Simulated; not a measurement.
Ideal shear of a crystal plane in SiGe

These are results of DFT PBEsol, scalar-relativistic, plane waves, PAW, not measurements. Cutoff 420 eV, Γ-centred 10×10×3 k-points, Gaussian smearing of 0.03 eV. No spin polarisation. Energies are free energies at this smearing, counted from the undisturbed cell; pressure is positive in compression.

Zero of the scan (as given, not relaxed at this level; it stands at -0.3 GPa, and it needn't be the usual structure):

```
CELL_PARAMETERS angstrom
-1.95223 -3.38135 0.00000
1.95223 -3.38135 0.00000
0.00000 0.00000 12.90157
ATOMIC_POSITIONS crystal
Si 0.33333 0.33333 0.09355
Si 0.33333 0.33333 0.59355
Si 0.66667 0.66667 0.84355
Si 0.66667 0.66667 0.34355
Ge 0.33333 0.33333 0.90645
Ge 0.33333 0.33333 0.40645
Ge 0.66667 0.66667 0.65645
Ge 0.66667 0.66667 0.15645
```

The cut lies on the cell's a–b face, a (0 0 1) plane (indices in the standard cell, whose axes needn't be the Cartesian ones shown) of area 13.20 Å², between layers 2.41 Å apart. Vector c is tilted by f times 1·a + 1·b (length 6.763 Å) with the atoms' Cartesian places fixed: one unrelaxed fault a cell. The traction is dγ/du, the slope of γ against the slip u in Å.

```csv
f,γ (mJ/m²),traction (GPa)
0.0000,0,0.0
0.0833,164,6.1
0.1667,696,12.2
0.2500,1383,10.3
0.3333,1667,-0.1
0.4167,1555,-2.2
0.5000,1513,0.9
0.5833,1641,3.3
0.6667,1785,-0.2
0.7500,1467,-11.2
0.8333,724,-12.9
0.9167,167,-6.3
```

Read off the first barrier and the stress needed to climb it, and compare with Frenkel's sinusoid.

The first sampled maximum lies at f = 0.333, a slip of 2.25 Å, with γ ≈ 1667 mJ/m², which stands in for the unstable fault energy γ_us, and the steepest sampled slope before it is 12.2 GPa. A sinusoid γ = γ_us sin²(πu/λ) with its maximum there has λ = 4.51 Å and a largest slope πγ_us/λ = 11.6 GPa (1 mJ/m² per Å = 0.01 GPa). The stand-in is too high: a rotation axis of order three or more passes through this point, so the curvature is the same in every direction of the plane and the point is a peak of the γ-surface, which slip goes round.

Is there a metastable fault on this line?

The samples dip to a local minimum of 1513 mJ/m² at f = 0.500. It lies off the rotation axes, between two maxima that lie on them, so it is most likely the pass between two peaks of the γ-surface: a saddle for slip across the line, a better estimate of γ_us, and no metastable fault.

The cut is rigid; relaxing the faces lowers these energies and usually the stresses.

The gap closes along the scan, which can put kinks into the curve.